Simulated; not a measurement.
# TiO2 (I4_1/amd): Ge in place of Ti

What happens around Ge in place of Ti in TiO2 (I4_1/amd)? The defect sits in a supercell of 30 host atoms, whose cell is held.

Method: DFT PBEsol, scalar-relativistic, plane waves, PAW.

3 further runs of the same task are left out: 3 set aside as unsound or not needed.

**1. The system as given**

The cell holds 30 atoms (GeO20Ti9): a = 7.639 Å, b = 7.639 Å, c = 7.639 Å, α = 102.54°, β = 113.04°, γ = 113.04°.

As a file:

```xyz
30
Lattice="-5.6532 1.8844 -4.7792 -1.8844 -5.6532 4.7792 1.8844 5.6532 4.7792" Properties=species:S:1:pos:R:3 pbc="T T T"
Ge   -1.8844    1.8844    4.7792
Ti    0.0000    0.0000    0.0000
Ti   -3.7688    3.7688    0.0000
Ti   -3.7688    0.0000    0.0000
Ti   -1.8844   -1.8844    4.7792
Ti   -3.7688    1.8844    2.3896
Ti   -1.8844    0.0000    7.1687
Ti    0.0000    1.8844    2.3896
Ti   -5.6532    0.0000   -2.3896
Ti   -3.7688   -1.8844    2.3896
O    -3.7688    1.8844    4.3723
O    -1.8844    0.0000   -0.4069
O     0.0000    1.8844    4.3723
O    -5.6532    0.0000   -0.4069
O    -3.7688   -1.8844    4.3723
O    -3.7688    0.0000    1.9827
O     0.0000    3.7688    1.9827
O    -5.6532    1.8844   -2.7965
O    -3.7688    3.7688    1.9827
O    -3.7688   -3.7688    1.9827
O    -3.7688    1.8844    0.4069
O    -1.8844    0.0000    5.1860
O    -1.8844   -3.7688    5.1860
O    -3.7688    5.6532    0.4069
O    -3.7688   -1.8844    0.4069
O    -1.8844    1.8844    2.7965
O    -5.6532    1.8844    2.7965
O    -5.6532   -1.8844    2.7965
O    -1.8844    5.6532    2.7965
O    -1.8844   -1.8844    2.7965
```

The host was relaxed before at PBEsol: a = 3.769 Å, b = 3.769 Å, c = 9.558 Å, α = 90.00°, β = 90.00°, γ = 90.00° (conventional cell), 11.314 Å³/atom.

Places, in fractions of the supercell: Ge in place of Ti at (0.400, 0.600, 0.800). The start keeps the symmetry of the ideal site.

Earlier runs gave the host's free energy in this supercell, -35998.650 eV, its gap, 2.11 eV.

**2. Charge 0, atoms relaxed**

File input.yaml:

```yaml
crystal:
  lattice:
    - [-5.6531885842, 1.8843961947, -4.7791519191]
    - [-1.8843961947, -5.6531885842, 4.7791519191]
    - [1.8843961947, 5.6531885842, 4.7791519191]
  atoms:
    - { symbol: Ge, position: [0.4, 0.6, 0.8] }
    - { symbol: Ti, position: [0.0, 0.0, 0.0] }
    - { symbol: Ti, position: [0.8, 0.2, 0.6] }
    - { symbol: Ti, position: [0.6, 0.4, 0.2] }
    - { symbol: Ti, position: [0.2, 0.8, 0.4] }
    - { symbol: Ti, position: [0.7, 0.55, 0.65] }
    - { symbol: Ti, position: [0.3, 0.95, 0.85] }
    - { symbol: Ti, position: [0.1, 0.15, 0.45] }
    - { symbol: Ti, position: [0.9, 0.35, 0.05] }
    - { symbol: Ti, position: [0.5, 0.75, 0.25] }
    - { symbol: O, position: [0.7, 0.7574304757, 0.8574304757] }
    - { symbol: O, position: [0.3, 0.1574304757, 0.0574304757] }
    - { symbol: O, position: [0.1, 0.3574304757, 0.6574304757] }
    - { symbol: O, position: [0.9, 0.5574304757, 0.2574304757] }
    - { symbol: O, position: [0.5, 0.9574304757, 0.4574304757] }
    - { symbol: O, position: [0.6, 0.6074304757, 0.4074304757] }
    - { symbol: O, position: [0.2, 0.0074304757, 0.6074304757] }
    - { symbol: O, position: [1.0, 0.2074304757, 0.2074304757] }
    - { symbol: O, position: [0.8, 0.4074304757, 0.8074304757] }
    - { symbol: O, position: [0.4, 0.8074304757, 0.0074304757] }
    - { symbol: O, position: [0.7, 0.3425695243, 0.4425695243] }
    - { symbol: O, position: [0.3, 0.7425695243, 0.6425695243] }
    - { symbol: O, position: [0.1, 0.9425695243, 0.2425695243] }
    - { symbol: O, position: [0.9, 0.1425695243, 0.8425695243] }
    - { symbol: O, position: [0.5, 0.5425695243, 0.0425695243] }
    - { symbol: O, position: [0.4, 0.3925695243, 0.5925695243] }
    - { symbol: O, position: [1.0, 0.7925695243, 0.7925695243] }
    - { symbol: O, position: [0.8, 0.9925695243, 0.3925695243] }
    - { symbol: O, position: [0.6, 0.1925695243, 0.9925695243] }
    - { symbol: O, position: [0.2, 0.5925695243, 0.1925695243] }
  host:
    lattice:
      - [-1.8843961947, 1.8843961947, 4.7791519191]
      - [1.8843961947, -1.8843961947, 4.7791519191]
      - [1.8843961947, 1.8843961947, -4.7791519191]
    atoms:
      - { symbol: Ti, position: [0.0, 0.0, 0.0] }
      - { symbol: Ti, position: [0.75, 0.25, 0.5] }
      - { symbol: O, position: [0.9574304757, 0.4574304757, 0.5] }
      - { symbol: O, position: [0.2074304757, 0.2074304757, 0.0] }
      - { symbol: O, position: [0.5425695243, 0.0425695243, 0.5] }
      - { symbol: O, position: [0.7925695243, 0.7925695243, 0.0] }
basis:
  ecutwfc: 420
  xc_grid: 2
kpoints:
  mp_grid: { grid: [2, 2, 2], shift: [0.5, 0.5, 0.5] }
hamiltonian:
  xc: pbesol
scf:
  occupations: { method: gaussian, width: 0.02 }
output:
  forces: true
  stress: false
  eigenvalues: true
  charged_corrections: { defect_position: [0.4, 0.6, 0.8] }
  write_density: true
  write_potential: true
  elf: true
  volumetric_format: npy
relax:
  adjacent_minimum: "off"
  f_tol: 0.03
  max_steps: 40
```

Started as:

```console
dft run input.yaml --threads 8 --pin off --max-ram 16384MiB --backend cpu --events-out ev --progress --plain --runs-dir out
```

The log of the run, shortened:

```text
Warning: RAYON_NUM_THREADS=8 ignored (pool sized by the plan → 8); use --threads N
[...]
Pseudopotentials: kind: paw
Pseudopotential: Ge, paw, valence charge 14, recommended cutoff 420 eV (normal), Ge.paw
Pseudopotential: Ti, paw, valence charge 12, recommended cutoff 420 eV (normal), Ti.paw
Pseudopotential: O, paw, valence charge 6, recommended cutoff 420 eV (normal), O.paw
Functional definition: PBEsol
[...]
Crystal: 30 atoms, lattice volume = 339.410 Å³
Basis set: ecut = 420 eV, 6639 PW (Γ), exchange–correlation on 108×108×108 points (8 copies of the dense FFT grid, shifted against one another)
Bands: 151, of which v1, the nominal top of the filled ones, is band 121 counted from 1 (120 counted from 0)
Symmetry: 4 space group operations
Space group: I-4 (ITA 82), of the structure as read, at distance tolerance 7.0e-5 Å
k-points: 3 of 8 (time reversal used)
[...]
SCF iter   1: F=—  HF=-37773.807101 eV  |F-HF|=—  |Δ(HF+E_count)|=         —  Δρ=1.65e-2  dr2=7.20e-1  ethr=1.77e-3  ⟨swp⟩=5.3  Hψ=1668  notcnv=0  defer=29
[...]
relax step   1: F+E_penalty+E_count = -37773.63985705 eV  Δ(F+E_penalty+E_count) = +0.000e0 eV  max|allowed force component| = 1.062e0 eV/Å  Δτ_max = 0.0000 Å  (7 SCF iters, dr2 threshold 2.25e-5 eV, accepted)
[...]
relax step   5: F+E_penalty+E_count = -37773.82909000 eV  Δ(F+E_penalty+E_count) = -7.710e-3 eV  max|allowed force component| = 1.397e-1 eV/Å  Δτ_max = 0.0208 Å  (7 SCF iters, dr2 threshold 1.37e-6 eV, accepted)
[...]
relax step   6: F+E_penalty+E_count = -37773.83141241 eV  Δ(F+E_penalty+E_count) = -2.322e-3 eV  max|allowed force component| = 6.936e-2 eV/Å  Δτ_max = 0.0059 Å  (5 SCF iters, dr2 threshold 8.82e-6 eV, accepted)
[...]
SCF iter   2: F=—  HF=-37773.831720 eV  |F-HF|=—  |Δ(HF+E_count)|=   3.50e-4  Δρ=4.33e-4  dr2=4.04e-4  ethr=4.72e-7  ⟨swp⟩=2.0  Hψ=762  notcnv=0  defer=73
```

(Part 1 of 2 ends here.)

Time and hardware: 4 of the runs behind this (inputs of 6 to 30 atoms) took 2.5 to 28 s of wall time each, on 8 threads of Arm Neoverse V2. For example: PBEsol single point (30 atoms), 2.5 s; PBEsol cell relaxation (6 atoms), 8.8 s; PBEsol relaxation (30 atoms), 28 s. This isn't a like-for-like benchmark. The machines were shared with other jobs. The program was a development build.
